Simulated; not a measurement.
TiRh: single point with PBE

TiRh, a slab with vacuum:

```
CELL_PARAMETERS angstrom
2.98800 0.00000 0.00000
0.00000 2.98800 0.00000
0.00000 0.00000 26.72500
ATOMIC_POSITIONS crystal
Ti 0.50000 0.50000 0.28064
Rh 0.00000 0.00000 0.34331
Ti 0.50000 0.50000 0.40599
Rh 0.00000 0.00000 0.46866
Ti 0.50000 0.50000 0.53134
Rh 0.00000 0.00000 0.59401
Ti 0.50000 0.50000 0.65669
Rh 0.00000 0.00000 0.71936
```

The cell isn't the ideal one: the (0 0 1) slab of TiRh, cut from the database cell, not relaxed.

- Program: an electronic-structure code
- Task: single point
- Functional: PBE
- Potentials or basis: built-in PAW
- Cutoff: 420 eV (not typed: the program's choice for these potentials)
- k mesh: 9 × 9 × 1
- Occupations: fermi-dirac, width 0.05 eV
- Spin: no spin polarisation

```yaml
Largest_force: 1.639 eV/Å
Band_gap_on_the_k_mesh: none (metal or under the smearing width)
Work_function_of_the_upper_face: 4.57 eV
Work_function_of_the_lower_face: 4.33 eV
Dipole_across_the_slab: -0.012 e·Å
```

Forces on the atoms (eV/Å):
```
Ti   0.000  0.000  0.282
Rh   0.000  0.000 -0.193
Ti   0.000  0.000 -0.025
Rh   0.000  0.000 -0.194
Ti   0.000  0.000  0.077
Rh   0.000  0.000 -0.192
Ti   0.000  0.000  1.639
Rh   0.000  0.000 -1.394
```

Levels at points of the mesh, in eV from the Fermi level:
```tsv
k point	band 56	band 57	band 58	band 59	band 60	band 61
(0.00, 0.00, 0.00)	-1.09	-0.67	-0.64	-0.46	-0.14	-0.12
```

It took 7.2 s on 4 threads of Arm Neoverse V1 (shared host), peak memory 0.71 GiB.
